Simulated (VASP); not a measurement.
# MnRh (Pm-3m) in VASP: notebook, part 2 of 2

VASP 6.6.1. The steps go on from the part before.

## 6. Single point, PBE, collinear spin, ferromagnetic start

INCAR

```
ADDGRID  = False        
ALGO     = Normal         # electronic algorithm
EDIFF    = 1E-6           # SCF threshold, eV
ENCUT    = 400            # plane-wave cutoff, eV
GGA      = PE             # functional
ISIF     = 2              # what is computed and relaxed
ISMEAR   = 0              # smearing method
ISPIN    = 2              # spin polarisation
LASPH    = True           # aspherical terms in the spheres
LCHARG   = False          # write CHGCAR
LMAXMIX  = 4              # l up to which the mixer works
LORBIT   = 11             # projections on sites
LREAL    = False          # projectors in reciprocal space
LWAVE    = False          # write WAVECAR
MAGMOM   = 0.6 4          # initial moments
NELM     = 100            # most SCF steps
PREC     = Accurate       # precision mode
SIGMA    = 0.15           # smearing width, eV
```

KPOINTS

```
k-points
0
Gamma
  6 6 6
```

POSCAR

```
MnRh
1.0
    3.0440000000      0.0000000000      0.0000000000
    0.0000000000      3.0440000000      0.0000000000
    0.0000000000      0.0000000000      3.0440000000
Rh Mn
1 1
Direct
    0.5066550000      0.5293760000      0.4957500000
    0.0262590000      0.0024920000      0.0073970000
```

Potentials or basis: VASP PAW PBE potentials, release 64 (Rh, Mn).

The run is started by

```sh
$ cat potpaw_PBE.64/Rh/POTCAR potpaw_PBE.64/Mn/POTCAR > POTCAR
$ mpirun -np 1 vasp_std > vasp.out
```

OUTCAR:

```text
EDIFF = 1E-6
   ENCUT = 400
   GGA = PE
   ISIF = 2
   ISMEAR = 0
   ISPIN = 2
   LASPH = True
   LORBIT = 11
   LREAL = False
   NELM = 100
   PREC = Accurate

 Found    112 irreducible k-points:

 Following reciprocal coordinates:
            Coordinates               Weight
  0.000000  0.000000  0.000000      1.000000
  0.166667  0.000000  0.000000      2.000000
  0.000000  0.166667  0.000000      2.000000
  0.000000  0.000000  0.166667      2.000000
  0.333333  0.000000  0.000000      2.000000
  0.000000  0.333333  0.000000      2.000000
   k-points           NKPTS =    112   k-points in BZ     NKDIM =    112   number of bands    NBANDS=     14
   number of dos      NEDOS =    301   number of ions     NIONS =      2
   total plane-waves  NPLWV =   8000
   dimension x,y,z NGX =    20 NGY =   20 NGZ =   20
   dimension x,y,z NGXF=    40 NGYF=   40 NGZF=   40
   ions per type =               1   1
   NGX,Y,Z   is equivalent  to a cutoff of  10.92, 10.92, 10.92 a.u.
   NGXF,Y,Z  is equivalent  to a cutoff of  21.85, 21.85, 21.85 a.u.
 SYSTEM =  unknown system
   PREC   = accura    normal or accurate (medium, high low for compatibility)
   ISTART =      0    job   : 0-new  1-cont  2-samecut
[... 264 lines left out ...]
      7       8.6369      0.00000
      8       9.3060      0.00000
      9       9.3397      0.00000
     10       9.9425      0.00000
     11      10.0917      0.00000
     12      12.2744      0.00000
     13      21.2788      0.00000
     14      21.3040      0.00000

 [... further k-points ...]
[... 5 lines left out ...]
  --------------------------------------------------------------------------------------
  -------------------------------------------------------------------------------------
  Total       -0.3171262     -0.3394912     -0.3012076     -0.0732662     -0.0438000      0.0322754
  in kB      -18.0139428    -19.2843568    -17.1097075     -4.1617906     -2.4880007      1.8333643
  external PRESSURE =     -18.1360024 kB  Pullay stress =       0.0000000 kB

 VOLUME and BASIS-vectors are now :
 -----------------------------------------------------------------------------
  energy-cutoff  :      400.00
  volume of cell :       28.21
      direct lattice vectors                 reciprocal lattice vectors
     3.044000000  0.000000000  0.000000000     0.328515112  0.000000000  0.000000000
     0.000000000  3.044000000  0.000000000     0.000000000  0.328515112  0.000000000
     0.000000000  0.000000000  3.044000000     0.000000000  0.000000000  0.328515112

 POSITION                                       TOTAL-FORCE (eV/Angst)
 -----------------------------------------------------------------------------------
      1.54226      1.61142      1.50906         0.383566     -0.520064      0.229872
      0.07993      0.00759      0.02252        -0.383566      0.520064     -0.229872
 -----------------------------------------------------------------------------------
    total drift:                                0.000054     -0.000296     -0.000139

  FREE ENERGIE OF THE ION-ELECTRON SYSTEM (eV)
  ---------------------------------------------------
  free  energy   TOTEN  =       -16.5513227044 eV

  energy  without entropy=      -16.5374127829  energy(sigma->0) =      -16.54436774

 total charge

# of ion       s       p       d       tot
------------------------------------------
    1        0.477   0.497   7.449   8.423
    2        0.350   0.332   4.930   5.612
--------------------------------------------------
tot          0.827   0.829  12.379  14.035

 magnetization (x)

# of ion       s       p       d       tot
------------------------------------------
    1       -0.021  -0.028   0.622   0.572
    2        0.018   0.008   3.445   3.471
--------------------------------------------------
tot         -0.003  -0.021   4.067   4.043
```

OSZICAR:

```text
N       E                     dE             d eps       ncg     rms          rms(c)
DAV:   1     0.707615626349E+02    0.70762E+02   -0.62785E+03  6374   0.102E+03
DAV:   2    -0.156300780877E+02   -0.86392E+02   -0.76098E+02  6354   0.225E+02
DAV:   3    -0.182028025541E+02   -0.25727E+01   -0.24953E+01  7758   0.499E+01
DAV:   4    -0.182423113993E+02   -0.39509E-01   -0.39452E-01  7138   0.500E+00
DAV:   5    -0.182440430576E+02   -0.17317E-02   -0.17315E-02  9448   0.118E+00    0.155E+01
DAV:   6    -0.265123029873E+02   -0.82683E+01   -0.49429E+01  7192   0.125E+02    0.435E+01
DAV:   7    -0.162529723467E+02    0.10259E+02   -0.19891E+01  8876   0.108E+02    0.807E+00
DAV:   8    -0.165314243234E+02   -0.27845E+00   -0.71440E-01  8202   0.143E+01    0.341E+00
DAV:   9    -0.165633941273E+02   -0.31970E-01   -0.62151E-02  8804   0.393E+00    0.200E+00
DAV:  10    -0.165534792736E+02    0.99149E-02   -0.13398E-02  9566   0.187E+00    0.914E-01
DAV:  11    -0.165510919947E+02    0.23873E-02   -0.29184E-03  8936   0.103E+00    0.213E-01
DAV:  12    -0.165513283458E+02   -0.23635E-03   -0.44569E-04  8876   0.392E-01    0.642E-02
DAV:  13    -0.165513263826E+02    0.19632E-05   -0.57222E-05  9282   0.178E-01    0.381E-02
DAV:  14    -0.165513216814E+02    0.47013E-05   -0.67593E-06  7452   0.337E-02    0.240E-02
DAV:  15    -0.165513231910E+02   -0.15097E-05   -0.18674E-06  4564   0.314E-02    0.897E-03
DAV:  16    -0.165513227044E+02    0.48665E-06   -0.11724E-06  3400   0.238E-02
   1 F= -.16551323E+02 E0= -.16544368E+02  d E =-.139099E-01  mag=     4.1621
```

Hardware: 1 thread of Intel Xeon Platinum 8488C (Sapphire Rapids), shared host.

These settings aren't checked as converged: the numbers below hold their error.

What came out:

```yaml
Free_energy: -16.5513 eV
Pressure: -1.8 GPa
Largest_force: 0.686 eV/Å
Band_gap_on_the_k_mesh: none (metal or under the smearing width)
Net_moment: 4.16 μB per cell
Site_moments: Rh +0.57; Mn +3.47 μB
Valence_electrons_inside_the_program's_atomic_spheres: Rh 8.42; Mn 5.61
```
